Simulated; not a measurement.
# FeSi2 (Linzhiite) (P4/mmm): a series of runs, part 3 of 3

## Step 5: Single point, LDA, collinear spin, ferromagnetic start, 11.57 Å³/atom (volume scaled by 0.94)

Input file input.yaml:

```yaml
crystal:
  lattice:
    - [2.6292091158, 0.0, 0.0]
    - [0.0, 2.6292091158, 0.0]
    - [0.0, 0.0, 5.0233175655]
  atoms:
    - { symbol: Fe, position: [0.0, 0.0, 0.0], spin: 3.0 }
    - { symbol: Si, position: [0.5, 0.5, 0.73] }
    - { symbol: Si, position: [0.5, 0.5, 0.27] }
kpoints:
  mp_grid: { grid: [10, 10, 5] }
scf:
  occupations: { method: fermi_dirac, width: 0.05 }
hamiltonian:
  xc: lda
  pseudopotentials: { kind: all_electron, lapw: { basis_error: 0.002 } }
magnetization:
  spin_polarized: true
output:
  forces: true
  stress: true
  eigenvalues: true
```

Potentials or basis: all-electron LAPW, scalar-relativistic.

Run with:

```
$ dft run input.yaml --threads 4 --pin off --max-ram 12288MiB --backend cpu --events-out ev --progress --plain --runs-dir out
```

Log:

```text
Warning: RAYON_NUM_THREADS=4 ignored (pool sized by the plan → 4); use --threads N
LAPW: plane waves up to 8.558 Å⁻¹, error target 2.0e-3 eV per atom; small_component_spin mean_spin; Si in spheres of 1.049 Å, 12 of its electrons in bands, Dirac shells []; Fe in spheres of 1.252 Å, 16 of its electrons in bands, Dirac shells [] (how accurate: hamiltonian.pseudopotentials.lapw.basis_error, Limitations)
Engine: dft, x86_64-unknown-linux-gnu
Pseudopotentials: kind: all_electron
Pseudopotential: Fe, LAPW, valence charge 16, lapw/all_electron/scalar/gaussian/Fe, Koelling and Harmon's equation, gaussian nucleus
Pseudopotential: Si, LAPW, valence charge 12, lapw/all_electron/scalar/gaussian/Si, Koelling and Harmon's equation, gaussian nucleus
Functional definition: SPW92
  exchange = slater_x
  correlation = pw_c
Crystal: 3 atoms, lattice volume = 34.725 Å³
Basis set: ecut = 279.0105099583808 eV, 369 PW (Γ), exchange–correlation at level 2
Bands: 26, of which v1, the nominal top of the filled ones, is band 20 counted from 1 (19 counted from 0)
Symmetry: 16 space group operations
Space group: P4/mmm (ITA 123), of the structure as read, at distance tolerance 3.3e-5 Å
Magnetic group: BNS 123.339 (UNI 999), of the structure as read, at distance tolerance 3.3e-5 Å
k-points: 63 of 500
Non-local potential: Fe, projectors of the file, none
Non-local potential: Si, projectors of the file, none
Initial density: superposition of atomic densities (chi_scale 0.1, normalization cell)
Starting moments: Σ|m| = 3 μB on 1 of 3 sites
Initial wavefunctions: plane waves of lowest kinetic energy (no species holds an atomic orbital)
Functional: x = slater, c = lda
[... 21 lines left out ...]
SCF converged after 13 iterations
Magnetization: 0.0000 μB (20.0000 up, 20.0000 down)
Absolute magnetization: 0.0000 μB (∫|ρ↑−ρ↓|)
Spin contamination: 0.0000 ħ² per cell (⟨S²⟩ above its minimum at these occupations)
Per-site moments (μB) at R_I (Å): [(5.316083235840097e-7, 1.2518121957680537), (3.175642149244595e-8, 1.0494718525619207), (3.175642149244595e-8, 1.0494718525619207)]
Free energy (F): -50305.667493 eV
Harris-Foulkes:  -50305.667493 eV  (|F-HF|=1.46e-11)
Internal energy: -50305.658128 eV  (E = F + TS)
E sigma→0 (E₀):  -50305.662810 eV
Entropy (-TS):   -0.009365 eV (-3.122 meV/atom)
Fermi energy:    16.622742 eV
--- Per-component energies (eV) ---
  E_band       = -1522.845854
  E_kinetic    = 50799.210121
  E_xc         = -2548.193542
  E_electrostatic = -98556.674706  (all electrons and nuclei)
  E_smearing   = -0.009365  (= −TS)
  E_closure    = 0.000000  (closes the sum)
  E_atoms      = -50281.949248  (free atoms, spherical and without spin; not in F)
  Σ components = -50305.667493   (vs F -50305.667493, Δ=0.00e0)
  Basis errors (estimates in eV, not in F): energy 7.5e-4 per atom: plane waves 6.8e-4 (3.8e-4 summed), levels above the bands 1.5e-35, relativity 5.2e-9, radial functions 7.1e-5, core shells 3.2e-9; eigenvalues (radial functions only) 2.8e-6; not estimated: angular momenta, meshes, grids; target (lapw.basis_error) 2.0e-3; muffin-tin radii Si 1.049 Å, Fe 1.252 Å
--- Forces (eV/Å), atoms counted from 1 ---
  atom   1  Fe    -0.00000000     0.00000000     0.00000000
  atom   2  Si     0.00000000     0.00000000    -0.39666628
  atom   3  Si     0.00000000     0.00000000     0.39666628
  max |Σ_I F_I| component: 6.90e-31 eV/Å
--- Stress (GPa, compression-positive) ---
        7.751778       0.000000       0.000000
        0.000000       7.751778       0.000000
        0.000000       0.000000       6.904587
  P = ⅓ Tr σ = 7.4694 GPa (74.694 kbar)
--- Band table (eV; the first three rows and the last of 126) ---
  k-point 0 ↑: bands = ["-116.9760", "-116.9732", "-73.8312", "-73.8312", "-73.8295", "-73.8295", "-73.8048", "-73.7827", "-69.7609", "-36.2736", "-36.2736", "-36.1824", "2.2218", "7.2435", "8.2975", "12.6719", "14.8118", "14.9773", "14.9773", "15.9602", "21.4606", "21.4606", "23.3917", "23.9613", "24.8248", "24.9037"]
  k-point 1 ↑: bands = ["-116.9759", "-116.9732", "-73.8312", "-73.8312", "-73.8296", "-73.8296", "-73.8038", "-73.7836", "-69.7609", "-36.2735", "-36.2735", "-36.1824", "2.4533", "5.8194", "9.9269", "12.6787", "14.7231", "14.9614", "14.9614", "15.9604", "21.4789", "21.7200", "21.7200", "23.5085", "25.3306", "25.5022"]
  k-point 2 ↑: bands = ["-116.9758", "-116.9734", "-73.8310", "-73.8310", "-73.8297", "-73.8297", "-73.8020", "-73.7854", "-69.7609", "-36.2735", "-36.2735", "-36.1825", "3.1269", "4.3265", "11.7574", "12.6897", "14.3768", "14.9362", "14.9362", "15.9607", "19.6149", "22.3870", "22.3870", "23.0915", "24.0726", "24.0726"]
  k-point 62 ↓: bands = ["-116.9743", "-116.9719", "-73.8381", "-73.8381", "-73.8367", "-73.8367", "-73.8007", "-73.7839", "-69.7267", "-36.4285", "-36.4285", "-36.1433", "8.7587", "11.0461", "11.0461", "12.3646", "13.1258", "13.1258", "14.5865", "16.8155", "17.1969", "17.1969", "17.8531", "19.6629", "20.7341", "21.2604"]
```

Run time: 11 s. Hardware: 4 threads of Intel Xeon Platinum 8375C at 2.90GHz (Ice Lake), shared host; peak memory 0.58 GiB.

Results:

| Property | Result |
| --- | --- |
| Free energy | -50305.6675 eV |
| Pressure | 7.5 GPa |
| Largest force | 0.397 eV/Å |
| Band gap on the k mesh | none (metal or under the smearing width) |
| Net moment | 0.00 μB per cell |
| Absolute moment | 0.00 μB per cell |

Caveat: the starting moments collapsed, and a magnetic state may lie lower; the starting moments weren't kept.

## Step 6: Single point, LDA, collinear spin, ferromagnetic start, 11.82 Å³/atom (volume scaled by 0.96)

input.yaml, as its differences from that of step 5:

```diff
@@ -2,5 +2,5 @@
   lattice:
-    - [2.6292091158, 0.0, 0.0]
-    - [0.0, 2.6292091158, 0.0]
-    - [0.0, 0.0, 5.0233175655]
+    - [2.647725283, 0.0, 0.0]
+    - [0.0, 2.647725283, 0.0]
+    - [0.0, 0.0, 5.0586942069]
   atoms:
```

Potentials or basis: all-electron LAPW, scalar-relativistic.

Run with:

```
$ dft run input.yaml --threads 4 --pin off --max-ram 12288MiB --backend cpu --events-out ev --progress --plain --runs-dir out
```

Wall time 11 s (4 threads of Intel Xeon Platinum 8375C at 2.90GHz (Ice Lake), shared host); peak memory 0.6 GiB.

Results (log left out):

```
Free energy            : -50305.6902 eV
Pressure               : 2.5 GPa
Largest force          : 0.280 eV/Å
Band gap on the k mesh : none (metal or under the smearing width)
Net moment             : 0.00 μB per cell
Absolute moment        : 0.00 μB per cell
```

Caveat: the starting moments collapsed, and a magnetic state may lie lower; the starting moments weren't kept.

## Step 7: Single point, LDA, collinear spin, ferromagnetic start, 12.07 Å³/atom (volume scaled by 0.98)

input.yaml, as its differences from that of step 6:

```diff
@@ -2,5 +2,5 @@
   lattice:
-    - [2.647725283, 0.0, 0.0]
-    - [0.0, 2.647725283, 0.0]
-    - [0.0, 0.0, 5.0586942069]
+    - [2.6659860344, 0.0, 0.0]
+    - [0.0, 2.6659860344, 0.0]
+    - [0.0, 0.0, 5.0935828556]
   atoms:
```

Run with:

```
$ dft run input.yaml --threads 4 --pin off --max-ram 12288MiB --backend cpu --events-out ev --progress --plain --runs-dir out
```

It took 11 s on 4 threads of Intel Xeon Platinum 8375C at 2.90GHz (Ice Lake), shared host; peak memory 0.58 GiB.

The run converged. Its results:

```yaml
Free_energy: -50305.6914 eV
Pressure: -1.9 GPa
Largest_force: 0.172 eV/Å
Band_gap_on_the_k_mesh: none (metal or under the smearing width)
Net_moment: 0.00 μB per cell
Absolute_moment: 0.00 μB per cell
```

Caveat: the starting moments collapsed, and a magnetic state may lie lower; the starting moments weren't kept.

## Step 8: Single point, LDA, collinear spin, ferromagnetic start, 12.31 Å³/atom

input.yaml, as its differences from that of step 7:

```diff
@@ -2,5 +2,5 @@
   lattice:
-    - [2.6659860344, 0.0, 0.0]
-    - [0.0, 2.6659860344, 0.0]
-    - [0.0, 0.0, 5.0935828556]
+    - [2.684, 0.0, 0.0]
+    - [0.0, 2.684, 0.0]
+    - [0.0, 0.0, 5.128]
   atoms:
```

Run with:

```
$ dft run input.yaml --threads 4 --pin off --max-ram 12288MiB --backend cpu --events-out ev --progress --plain --runs-dir out
```

It took 13 s on 4 threads of Intel Xeon Platinum 8375C at 2.90GHz (Ice Lake), shared host; peak memory 0.6 GiB.

Results (log left out):

| Quantity | Value |
| --- | --- |
| Free energy | -50305.6733 eV |
| Pressure | -5.9 GPa |
| Largest force | 0.071 eV/Å |
| Band gap on the k mesh | none (metal or under the smearing width) |
| Net moment | 0.00 μB per cell |
| Absolute moment | 0.00 μB per cell |

Caveat: the starting moments collapsed, and a magnetic state may lie lower; the starting moments weren't kept.

## Step 9: Single point, LDA, collinear spin, ferromagnetic start, 12.56 Å³/atom (volume scaled by 1.02)

input.yaml, as its differences from that of step 8:

```diff
@@ -2,5 +2,5 @@
   lattice:
-    - [2.684, 0.0, 0.0]
-    - [0.0, 2.684, 0.0]
-    - [0.0, 0.0, 5.128]
+    - [2.7017753525, 0.0, 0.0]
+    - [0.0, 2.7017753525, 0.0]
+    - [0.0, 0.0, 5.1619612546]
   atoms:
```

Potentials or basis: all-electron LAPW, scalar-relativistic.

Run with:

```
$ dft run input.yaml --threads 4 --pin off --max-ram 12288MiB --backend cpu --events-out ev --progress --plain --runs-dir out
```

It took 12 s on 4 threads of Intel Xeon Platinum 8375C at 2.90GHz (Ice Lake), shared host; peak memory 0.61 GiB.

It converged, with:

- Free energy: -50305.6379 eV
- Pressure: -9.4 GPa
- Largest force: 0.022 eV/Å
- Band gap on the k mesh: none (metal or under the smearing width)
- Net moment: 0.00 μB per cell
- Absolute moment: 0.00 μB per cell

Caveat: the starting moments collapsed, and a magnetic state may lie lower; the starting moments weren't kept.

## Step 10: Single point, LDA, collinear spin, ferromagnetic start, 12.81 Å³/atom (volume scaled by 1.04)

input.yaml, as its differences from that of step 9:

```diff
@@ -2,5 +2,5 @@
   lattice:
-    - [2.7017753525, 0.0, 0.0]
-    - [0.0, 2.7017753525, 0.0]
-    - [0.0, 0.0, 5.1619612546]
+    - [2.7193198399, 0.0, 0.0]
+    - [0.0, 2.7193198399, 0.0]
+    - [0.0, 0.0, 5.1954814228]
   atoms:
```

Run with:

```
$ dft run input.yaml --threads 4 --pin off --max-ram 12288MiB --backend cpu --events-out ev --progress --plain --runs-dir out
```

It took 13 s on 4 threads of Intel Xeon Platinum 8375C at 2.90GHz (Ice Lake), shared host; peak memory 0.59 GiB.

Results (log left out):

```
Free energy            : -50305.5873 eV
Pressure               : -12.5 GPa
Largest force          : 0.108 eV/Å
Band gap on the k mesh : none (metal or under the smearing width)
Net moment             : 0.00 μB per cell
Absolute moment        : 0.00 μB per cell
```

Caveat: the starting moments collapsed, and a magnetic state may lie lower; the starting moments weren't kept.

## Step 11: Single point, LDA, collinear spin, ferromagnetic start, 13.05 Å³/atom (volume scaled by 1.06)

input.yaml, as its differences from that of step 10:

```diff
@@ -2,5 +2,5 @@
   lattice:
-    - [2.7193198399, 0.0, 0.0]
-    - [0.0, 2.7193198399, 0.0]
-    - [0.0, 0.0, 5.1954814228]
+    - [2.7366408154, 0.0, 0.0]
+    - [0.0, 2.7366408154, 0.0]
+    - [0.0, 0.0, 5.2285745534]
   atoms:
```

Run with:

```
$ dft run input.yaml --threads 4 --pin off --max-ram 12288MiB --backend cpu --events-out ev --progress --plain --runs-dir out
```

Wall time 12 s (4 threads of Intel Xeon Platinum 8375C at 2.90GHz (Ice Lake), shared host); peak memory 0.6 GiB.

Results (log left out):

```
Free energy            : -50305.5233 eV
Pressure               : -15.2 GPa
Largest force          : 0.189 eV/Å
Band gap on the k mesh : none (metal or under the smearing width)
Net moment             : 0.00 μB per cell
Absolute moment        : 0.00 μB per cell
```

Caveat: the starting moments collapsed, and a magnetic state may lie lower; the starting moments weren't kept.

## Step 12: Equation of state, LDA, collinear spin, ferromagnetic start

Potentials or basis: all-electron LAPW, scalar-relativistic.

This step only gathers the single runs of the series.

Results:

```
Equilibrium volume                        : 11.96 Å³/atom
Bulk modulus at fixed shape and positions : 214 GPa
Pressure derivative of the bulk modulus   : 4.7
```

Energy against volume, from the lowest point:
| volume (Å³/atom) | energy (meV/atom) |
| --- | --- |
| 11.575 | 7.98 |
| 11.821 | 0.40 |
| 12.068 | 0.00 |
| 12.314 | 6.04 |
| 12.560 | 17.83 |
| 12.806 | 34.71 |
| 13.053 | 56.05 |

Caveat: the cell was scaled at fixed shape and fractional positions, which overstates the stiffness of a crystal with free parameters, most of all of layers and chains; the starting moments weren't kept.
